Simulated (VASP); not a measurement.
Crystal: SrAs2Pd2.

```
Sr As Pd
1.0
    -2.19903    2.19903    5.15455
     2.19903   -2.19903    5.15455
     2.19903    2.19903   -5.15455
Sr As Pd
1 2 2
Direct
  0.00000 0.00000 0.00000
  0.62379 0.62379 0.00000
  0.37621 0.37621 0.00000
  0.75000 0.25000 0.50000
  0.25000 0.75000 0.50000
```

The cell is a database's computed one.

| Quantity | Value |
| --- | --- |
| Program | VASP 6.6.1 |
| Task | relaxation of cell and atoms |
| Functional | PBEsol |
| Potentials or basis | VASP PAW PBE potentials, release 64 (Sr_sv, As, Pd) |
| Cutoff | 600 eV |
| k mesh | 12 × 12 × 12 |
| Occupations | methfessel-paxton, width 0.1 eV |
| Spin | no spin polarisation |

At the start: pressure -2.6 GPa; volume 19.94 Å³/atom.

Question: How do energy, volume and symmetry change on relaxing?

Answer: Over 3 steps the energy falls by 4.6 meV/atom and the volume is 19.43 Å³/atom (-2.6 %); space group I4/mmm (No. 139, to 0.05 Å).

Step by step:
| step | energy change (eV) | largest force (eV/Å) | pressure (GPa) | volume (Å³) |
| --- | --- | --- | --- | --- |
| 1 | 0.0000 | 0.2136 | -2.59 | 99.70 |
| 2 | -0.0075 | 0.1998 | 2.35 | 95.12 |
| 3 | -0.0228 | 0.0032 | -0.01 | 97.14 |

Final structure:
```
Sr As Pd
1.0
    -2.17880    2.17880    5.11543
     2.17880   -2.17880    5.11543
     2.17880    2.17880   -5.11543
Sr As Pd
1 2 2
Cartesian
  0.0000 0.0000 0.0000
  0.0000 0.0000 6.3876
  0.0000 0.0000 3.8433
  0.0000 2.1788 2.5577
  2.1788 0.0000 2.5577
```

Caveat: the PAW data sets were made with another functional, which shifts forces and pressure a little.

Time and hardware: the PBEsol cell relaxation behind this (5 atoms in its input) needed 18 min on 2 MPI ranks of AMD EPYC 7R43 (Zen 3). Launch command: `mpirun -np 2 vasp_std > vasp.out`. The host was shared with other jobs, which can slow a run.
